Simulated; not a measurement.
## Biaxial strain in Mg₂Si (Fm-3m)

```
Mg Si
1.0
     3.16925    3.16925    0.00000
    -3.16925    3.16925    0.00000
     0.00000    3.16925    3.16925
Mg Si
2 1
Cartesian
  -1.5846 4.7539 1.5846
  1.5846 4.7539 1.5846
  0.0000 0.0000 0.0000
```

This cell was relaxed by PAW under r²SCAN. A film on a (001) substrate is mimicked by stretching x and y by ε∥; the length along z and the atoms then relax by PAW (default files of the program, cutoff 500 eV, stress met within about 0.05 GPa). Stress and levels come from r²SCAN, PAW on the program's default frozen-core files (fitted under PBE), scalar-relativistic; k mesh 6×6×6, fixed occupations, cutoff 500 eV. Conduction levels are in eV over the valence top, at fixed fractional wave vectors.

```csv
ε∥ (%),ε⊥ (%),"σ∥ (GPa, tension positive)",X ⊥ z,X ∥ z,L (oblique),Γ,2nd valence level at Γ,3rd
-2.0,0.758,-3.05,0.317,0.445,1.792,2.659,0.000,-0.136
-1.0,0.362,-1.46,0.380,0.443,1.787,2.584,0.000,-0.065
-0.5,0.171,-0.71,0.411,0.442,1.774,2.544,0.000,-0.032
0.0,0.000,0.02,0.441,0.441,1.753,2.502,0.000,0.000
0.5,-0.196,0.72,0.439,0.408,1.696,2.428,-0.032,-0.032
1.0,?,?,?,?,?,?,?,?
2.0,-0.709,2.68,0.438,0.317,1.508,2.207,-0.118,-0.118
```

The last two columns are counted from the highest valence level at Γ.

Question: How does the film contract along z, and how stiff is it in the plane?

Answer: Quadratic fits through the 6 rows shown have slopes dε⊥/dε∥ = -0.366 and dσ∥/dε∥ = 143.1 GPa at zero strain. Elasticity asks −2C12/C11 = -0.366 and C11 + C12 − 2C12²/C11 = 142.8 GPa, from PAW constants C11 = 128.0, C12 = 23.4 GPa. At the level of the σ∥ column the films keep up to 0.02 GPa along z against the unstrained cell; this and the cubic term, which a quadratic fit over ±2 % leaves out, limit the agreement.

Question: Which shear deformation potential b does the valence splitting give?

Answer: Without spin-orbit coupling the single level moves against the pair by 3b(ε⊥ − ε∥): -0.0315 eV at ε⊥ − ε∥ = 0.00671 and 0.0317 eV at -0.00696, so b = -1.54 eV.

Question: And the uniaxial potential of the lowest valleys?

Answer: The valley along z moves against those in the plane by Ξu(ε⊥ − ε∥): from 0.0308 to -0.0317 eV between the two smallest strains, so Ξu = 4.57 eV.

Question: Fill the row at ε∥ = 1.0 %.

Answer: The fits give ε⊥ = -0.368 % and σ∥ = 1.40 GPa. Computed: ε⊥ (%) = -0.372, σ∥ (GPa, tension positive) = 1.39, X ⊥ z = 0.439, X ∥ z = 0.376, L (oblique) = 1.636, Γ = 2.355, 2nd valence level at Γ = -0.062, 3rd = -0.062. The levels have a kink at zero strain, where another valence state takes the top, so one parabola doesn't fit them.

Question: What is the slope of the gap under small compression and under small tension?

Answer: dE_g/dε∥ is 60 meV per % on the compressed side and -67 on the stretched side, so the gap falls either way. The lowest conduction level lies at X ⊥ z under the strongest compression and at X ∥ z under the strongest tension.

Keep in mind: frozen-core PAW files fitted under PBE, their cores solved anew for the functional of the run; semilocal gaps are low, and the spacing of valleys can be off by tenths of an eV; levels are read at fixed fractional k, so an edge that moves off these points is missed.

Cost: 15 timed runs behind this (inputs of 3 atoms) took 4.8 to 54 s of wall time each (median 13 s), on one thread of Intel Xeon Platinum 8488C (Sapphire Rapids). Among them: r2SCAN relaxation (7 runs), 13 to 19 s each; r2SCAN elastic-constant run, 54 s. Launch command: `dft run input.yaml --threads 1 --pin off --max-ram 3072MiB --backend cpu --events-out ev --progress --plain --runs-dir out`. This isn't a like-for-like benchmark. The hosts were shared, so the times are rough. The program was a development build.
